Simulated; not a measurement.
## How much do the gradients of CaPt3O4 depend on the method?

Cell: a computed structure from the Materials Project (it need not be an observed phase), taken as it stands.

Space group Pm-3n (No. 223); a = 5.8752 Å.

```csv
site,Wyckoff,site symmetry,x,y,z
Ca,2a,m-3.,0.0000,0.0000,0.0000
Pt,6c,-4m.2,0.0000,0.5000,0.2500
O,8e,.32,0.2500,0.2500,0.2500
```

One atom of each set is listed.

First run. Level of theory: DFT, PBE, plane waves and PAW, scalar-relativistic, 420 eV cutoff, Γ-centred 6×6×6 k-points, Fermi–Dirac smearing 0.05 eV.

```
site  V_zz (10²¹ V/m²)     η
  Pt            -13.91  0.00
   O            -13.78  0.00
```

Second run. The same atoms and settings, except that the functional is r2SCAN and the cutoff is 500 eV.

Q: Given the first result, estimate the second.

A: 

```tsv
site	V_zz	η	change of V_zz
Pt	-13.89	0.00	+0.02
O	-13.95	0.00	-0.17
```

The largest change of V_zz is on O, from -13.78 to -13.95. In per cent, |V_zz| changes by 0 on Pt, +1 on O (all sites that start above 2). Sites without a gradient aren't listed.

The run finds no gap above 0.1 eV (a metal, or nearly one), so the gradients can move by 10 % or more with the k-mesh. Spin–orbit coupling is left out, which by the program's warning shifts gradients at and beside heavy atoms such as Pt by some per cent, and by up to a factor of two. Semilocal functionals make gaps too small and can close them, so the real compound need not be a metal.
For the second run: At this cell the r2SCAN pressure is -7 GPa, so with r2SCAN the cell would shrink if it were relaxed. The entry's cell may itself be off. With these PAW files V_zz is typically within 2 to 3 % of all-electron values, but misses above 10 % occur on Pt.

Of two timed runs behind this (inputs of 16 atoms), the shorter took 42 s of wall time and the longer 90 s, on one thread of Arm Neoverse V1. Launch command: `dft run input.yaml --threads 1 --pin off --max-ram 2560MiB --backend cpu --events-out ev --progress --plain --runs-dir out`. The hosts were shared, so the times are rough. The program was a development build.
